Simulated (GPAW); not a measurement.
# SnS (Fm-3m) in GPAW: single point with LDA

Aim: the single point of SnS with LDA.

All numbers are computed with GPAW 26.7.0; they aren't measurements. Logs are shortened: lines on timing, memory, paths and dates and some standing lists are left out, and cuts for length are marked. The log counts tension as positive stress, the text compression.

## Step 1: Starting point

Symmetry: Fm-3m, No. 225, cubic system. The conventional cell has a = 5.800 Å, b = 5.800 Å, c = 5.800 Å, α = 90.00°, β = 90.00°, γ = 90.00°. Sn (site symmetry m-3m) is surrounded by 6 S at 2.90 Å. S (site symmetry m-3m) is surrounded by 6 Sn at 2.90 Å.

Measurements of this composition are mostly on another form, of space group No. 62.

## Step 2: Single point, LDA

The input, run.py:

```python
from ase.dft.bandgap import bandgap
from ase.io import read, write
from ase.units import GPa
from gpaw import GPAW, PW

atoms = read('SnS.cif')

calc = GPAW(mode=PW(450),
            xc='LDA',
            kpts={'size': (7, 7, 7), 'gamma': True},
            occupations={'name': 'fermi-dirac', 'width': 0.05},
            nbands=19,
            maxiter=120,
            txt='gpaw.txt')
atoms.calc = calc
energy = atoms.get_potential_energy()
forces = atoms.get_forces()
stress = atoms.get_stress()
calc.write('gs.gpw')
write('result.traj', atoms)
print(f'Energy: {energy:.6f} eV')
print('Forces (eV/A):')
print(forces.round(4))
print('Stress (GPa):', (stress / GPa).round(3))
print('Fermi level:', round(calc.get_fermi_level(), 4), 'eV')
print(f'Gap: {bandgap(calc)[0]:.4f} eV, direct: {bandgap(calc, direct=True)[0]:.4f} eV')
```

The input, SnS.cif:

```cif
data_SnS
_cell_length_a 4.10121933
_cell_length_b 4.10121933
_cell_length_c 4.10121933
_cell_angle_alpha 60.00000000
_cell_angle_beta 60.00000000
_cell_angle_gamma 60.00000000
_space_group_name_H-M_alt 'P1'
_space_group_name_Hall 'P 1'
_space_group_IT_number 1
loop_
_space_group_symop_operation_xyz
'x,y,z'
loop_
_atom_site_label
_atom_site_type_symbol
_atom_site_symmetry_multiplicity
_atom_site_Wyckoff_symbol
_atom_site_fract_x
_atom_site_fract_y
_atom_site_fract_z
_atom_site_occupancy
Sn1 Sn 1 a 0.5000000000 0.5000000000 0.5000000000 1
S1 S 1 a 0.0000000000 0.0000000000 0.0000000000 1
```

Potentials or basis: the program's PAW data sets (release 1.2.1) made for this functional, pw.

Started as:

```
$ OMP_NUM_THREADS=1 python run.py
```

gpaw.txt:

```text
__  _  _
 | _ |_)|_||  |
 |__||  | ||/\| - 26.7.0

Input parameters:
  mode=PW(ecut=450.00000000000006),
  kpts=MonkhorstPack(size=(7, 7, 7), gamma=True),
  maxiter=120,
  nbands=19,
  occupations=Occupations(name='fermi-dirac', width=0.05),
  xc=XC(name='LDA')

Diagonalizing LCAO Hamiltonian
Converting LCAO to pw mode

                   Sn

       S

Atoms  # Å, Bohr magnetons
|   | symbol |        x |        y |        z |    initial magnetic moments |
|---|--------|----------|----------|----------|-----------------------------|
| 0 |     Sn | 4.101219 | 2.367840 | 1.674316 | ( 0.0000,  0.0000,  0.0000) |
| 1 |      S | 0.000000 | 0.000000 | 0.000000 | ( 0.0000,  0.0000,  0.0000) |

Unit cell  # Å
| periodic |        x |        y |        z |  lengths |    angles |
|----------|----------|----------|----------|----------|-----------|
|      yes | 4.101219 | 0.000000 | 0.000000 | 4.101219 | 60.000000 |
|      yes | 2.050610 | 3.551760 | 0.000000 | 4.101219 | 60.000000 |
|      yes | 2.050610 | 1.183920 | 3.348632 | 4.101219 | 60.000000 |

Number of symmetries: 48
Symmetry operations  # r_c * U_cc + t_c -> r_c
|    | kind |            matrix            |
|----|------|------------------------------|
|  0 |  σ   |  1, 0, 0,  1, 0,-1,  1,-1, 0 |
|  1 |  C2  |  1, 0, 0,  1,-1, 0,  1, 0,-1 |
|  2 |  E   |  1, 0, 0,  0, 1, 0,  0, 0, 1 |
|  3 |  σ   |  1, 0, 0,  0, 0, 1,  0, 1, 0 |
|  4 |  C4  |  1, 0,-1,  1, 0, 0,  1,-1, 0 |
|  5 |  S6  |  1, 0,-1,  1,-1, 0,  1, 0, 0 |
|  6 |  σ   |  1, 0,-1,  0, 1,-1,  0, 0,-1 |
|  7 |  C3  |  1, 0,-1,  0, 0,-1,  0, 1,-1 |
|  8 |  S6  |  1,-1, 0,  1, 0, 0,  1, 0,-1 |
|  9 |  C4  |  1,-1, 0,  1, 0,-1,  1, 0, 0 |
| 10 |  C3  |  1,-1, 0,  0,-1, 1,  0,-1, 0 |
| 11 |  σ   |  1,-1, 0,  0,-1, 0,  0,-1, 1 |
| 12 |  σ   |  0, 1, 0,  1, 0, 0,  0, 0, 1 |
| 13 |  C4  |  0, 1, 0,  0, 1,-1, -1, 1, 0 |
| 14 |  C3  |  0, 1, 0,  0, 0, 1,  1, 0, 0 |
| 15 |  S6  |  0, 1, 0, -1, 1, 0,  0, 1,-1 |
| 16 |  C2  |  0, 1,-1,  1, 0,-1,  0, 0,-1 |
| 17 |  σ   |  0, 1,-1,  0, 1, 0, -1, 1, 0 |
| 18 |  S4  |  0, 1,-1,  0, 0,-1,  1, 0,-1 |
| 19 |  C4  |  0, 1,-1, -1, 1, 0,  0, 1, 0 |
| 20 |  C3  |  0, 0, 1,  1, 0, 0,  0, 1, 0 |
| 21 |  σ   |  0, 0, 1,  0, 1, 0,  1, 0, 0 |
| 22 |  S6  |  0, 0, 1,  0,-1, 1, -1, 0, 1 |
| 23 |  C4  |  0, 0, 1, -1, 0, 1,  0,-1, 1 |
| 24 |  S4  |  0, 0,-1,  1, 0,-1,  0, 1,-1 |
| 25 |  C3  |  0, 0,-1,  0, 1,-1,  1, 0,-1 |
| 26 |  C2  |  0, 0,-1,  0,-1, 0, -1, 0, 0 |
| 27 |  S6  |  0, 0,-1, -1, 0, 0,  0,-1, 0 |
| 28 |  S4  |  0,-1, 1,  1,-1, 0,  0,-1, 0 |
| 29 |  C4  |  0,-1, 1,  0, 0, 1, -1, 0, 1 |
| 30 |  C2  |  0,-1, 1,  0,-1, 0,  1,-1, 0 |
| 31 |  σ   |  0,-1, 1, -1, 0, 1,  0, 0, 1 |
| 32 |  C3  |  0,-1, 0,  1,-1, 0,  0,-1, 1 |
| 33 |  S6  |  0,-1, 0,  0, 0,-1, -1, 0, 0 |
| 34 |  S4  |  0,-1, 0,  0,-1, 1,  1,-1, 0 |
| 35 |  C2  |  0,-1, 0, -1, 0, 0,  0, 0,-1 |
| 36 |  C2  | -1, 1, 0,  0, 1, 0,  0, 1,-1 |
| 37 |  S6  | -1, 1, 0,  0, 1,-1,  0, 1, 0 |
| 38 |  S4  | -1, 1, 0, -1, 0, 1, -1, 0, 0 |
| 39 |  C3  | -1, 1, 0, -1, 0, 0, -1, 0, 1 |
| 40 |  S6  | -1, 0, 1,  0, 0, 1,  0,-1, 1 |
| 41 |  C2  | -1, 0, 1,  0,-1, 1,  0, 0, 1 |
| 42 |  C3  | -1, 0, 1, -1, 1, 0, -1, 0, 0 |
| 43 |  S4  | -1, 0, 1, -1, 0, 0, -1, 1, 0 |
| 44 |  C2  | -1, 0, 0,  0, 0,-1,  0,-1, 0 |
| 45 |  i   | -1, 0, 0,  0,-1, 0,  0, 0,-1 |
| 46 |  σ   | -1, 0, 0, -1, 1, 0, -1, 0, 1 |
| 47 |  C2  | -1, 0, 0, -1, 0, 1, -1, 1, 0 |

BZ-sampling:
  Number of BZ points: 343
  Number of IBZ points: 20

  Monkhorst-Pack size: [7, 7, 7]
  Monkhorst-Pack shift: [0, 0, 0]

K-points  # in reciprocal-cell coordinates
|     |                                coordinates |     weight |
|-----|--------------------------------------------|------------|
|   0 | (  0.00000000,   0.00000000,   0.00000000) | 0.00291545 |
|   1 | (  0.14285714,   0.14285714,   0.00000000) | 0.01749271 |
|   2 | (  0.14285714,   0.14285714,   0.14285714) | 0.02332362 |
|   3 | (  0.28571429,   0.14285714,   0.14285714) | 0.03498542 |
|   4 | (  0.28571429,   0.28571429,   0.00000000) | 0.01749271 |
|   5 | (  0.28571429,   0.28571429,   0.14285714) | 0.06997085 |
|   6 | (  0.28571429,   0.28571429,   0.28571429) | 0.02332362 |
|   7 | (  0.42857143,  -0.28571429,  -0.28571429) | 0.03498542 |
|   8 | (  0.42857143,   0.28571429,  -0.42857143) | 0.13994169 |
|   9 | (  0.42857143,   0.28571429,  -0.28571429) | 0.06997085 |
| ... |                                            |            |
|  19 | (  0.42857143,   0.42857143,   0.42857143) | 0.02332362 |

Plane wave coefficients: 1067
Cutoff: 450.00000000000006 eV

Spin-components: 1 (collinear spins)
Bands:           19
Projectors:      11
Spin-degeneracy: 2
Datatype:        complex128

Parallelization:
  kpt:    1
  domain: 1
  band:   1

Density:
  Valence electrons: 20.0
  Components: 1
  Grid points: [21 21 21]
  Charge: 0.0  # |e|

Potential:
  Grid points: [21 21 21]

species:
  Sn:
    name:    Tin
    Z:       50.0
    valence: 14
    core:    36
    charge:  0.0  # [|e|]
    compensation charges:
      type: gauss
      rc: 0.38  # [Å]
      lmax: 2
    cutoffs:
      filter: 2.23  # [Å]
      core: 2.35  # [Å]
    projectors
    | kind |    occ | energy [eV] | rcut [Å] |
    |------|--------|-------------|----------|
    |   5s |  2.000 |     -10.799 |    1.201 |
    |   5p |  2.000 |      -3.869 |    1.270 |
    |   4d | 10.000 |     -25.910 |    1.185 |
    |    s |        |      16.413 |    1.201 |
    |    p |        |      23.342 |    1.270 |
    |    d |        |       1.302 |    1.185 |

    Using partial waves for Sn as LCAO basis

  S:
    name:    Sulfur
    Z:       16.0
    valence: 6
    core:    10
    charge:  0.0  # [|e|]
    compensation charges:
      type: gauss
      rc: 0.24  # [Å]
      lmax: 2
    cutoffs:
      filter: 1.77  # [Å]
      core: 1.66  # [Å]
    projectors
    | kind |    occ | energy [eV] | rcut [Å] |
    |------|--------|-------------|----------|
    |   3s |  2.000 |     -17.278 |    0.974 |
    |   3p |  4.000 |      -7.106 |    0.979 |
    |    s |        |       9.933 |    0.974 |
    |    p |        |      20.105 |    0.979 |
    |    d |        |       0.000 |    0.900 |

    Using partial waves for S as LCAO basis

Reference energy: -178690.170754  # eV

eigensolver:
  PPCG
  Converge bands: occupied
  niter=2

density mixing:
  MSR1-Mixer
  Pratt-step length: 0.05
  Maximum mixing coefficient: 0.75
  Old densities: 10
  SVD Regularization: 0.005
  Good broyden scale: 1.0
  Trust region scale: 1.0
  Backstep threshold: 4.0
  History deletion threshold: 6.0
  Fourier metric: weight=20.0, sigma=0.015

occupation numbers:
  Fermi-Dirac:
    width: 0.0500  # eV

poisson solver:
  ecut: 3600.0000000000005  # eV

xc functional:
  name: None

convergence criteria:
- Maximum [total energy] change in last 3 cyles: 0.0005 eV / valence electron
- Maximum integral of absolute [dens]ity change: 0.0001 electrons / valence electron
- Maximum integral of absolute [eigenst]ate change: 4e-08 eV^2 / valence electron
maximum number of iterations: 120

SCF iterations
|iter     | |      energy | eigst |  dens |
|---------|-|-------------|-------|-------|
|iter:   1| |  -10.486868 | -0.17 |       |
|iter:   2| |  -10.420121 | -2.26 | -1.25 |
|iter:   3| |  -10.209320 | -2.19 | -1.30 |
|iter:   4| |  -10.207149 | -4.29 | -1.90 |
|iter:   5| |  -10.206779c| -4.95 | -2.29 |
|iter:   6| |  -10.206779c| -6.38 | -3.37 |
|iter:   7| |  -10.206780c| -7.38 | -3.86 |
|iter:   8| |  -10.206780c| -7.84c| -4.83c|

Converged in 8 steps
Energy contributions relative to reference atoms: (reference = -178690.170754)

Energy contributions:
  Kinetic:           8.441561
  Coulomb:          -9.324908
  Zero:              0.065439
  External:          0.000000
  Xc:               -9.388860
  Entropy:          -0.000022
  Spinorbit:         0.000000
  ----------------------------
  Free energy:     -10.206791
  Extrapolated:    -10.206780

dipole moment: (-26.309879, -15.190016, -10.740963)  # |e|*Ang

Fermi level: 6.287
Eigenvalues  # (at kpt = [0.000, 0.000, 0.000])
| band index |      eig [eV] | occ [0-2] |
|------------|---------------|-----------|
|          0 |       -15.437 |     2.000 |
|        ... |               |           |
|          2 |       -15.436 |     2.000 |
|          3 |       -15.436 |     2.000 |
|          4 |       -15.436 |     2.000 |
|          5 |        -7.909 |     2.000 |
|          6 |         1.124 |     2.000 |
|          7 |         3.495 |     2.000 |
[... 9 lines left out ...]
|         17 |        14.198 |     0.000 |
|         18 |        14.629 |     0.000 |

Gap: 0.884 eV
Transition (v -> c):
  (s=0, k=12, n=9, [0.43, 0.29, 0.29]) -> (s=0, k=12, n=10, [0.43, 0.29, 0.29])
No difference between direct/indirect transitions

Forces  # eV/Ang
|        x |        y |       z |
|----------|----------|---------|
|  0.00000 | -0.00000 | 0.00000 |  # Sn   0
| -0.00000 |  0.00000 | 0.00000 |  # S    1

Stress tensor  # eV/Ang^3
|         x |         y |         z |
|-----------|-----------|-----------|
|  0.028508 | -0.000000 | -0.000000 |
| -0.000000 |  0.028508 | -0.000000 |
| -0.000000 | -0.000000 |  0.028508 |

# Writing to gs.gpw (mode='')
```

Run time: 7.6 s. Hardware: 1 thread of Arm Neoverse V2, shared host; peak memory 0.14 GiB.

What came out:

```
Free energy : -10.2068 eV
Pressure    : -4.6 GPa
```

Levels at points of the mesh, in eV from the Fermi level:
```
           k point  band 8  band 9  band 10  band 11  band 12  band 13
(0.00, 0.00, 0.00)   -2.79   -2.79    -2.79     4.45     4.45     4.45
```

Caveat: the cutoff is short for stress and forces, so pressures can be off by a GPa or more; this odd mesh misses L, where the gap lies, so gap, dielectric constants and Born charges aren't listed.
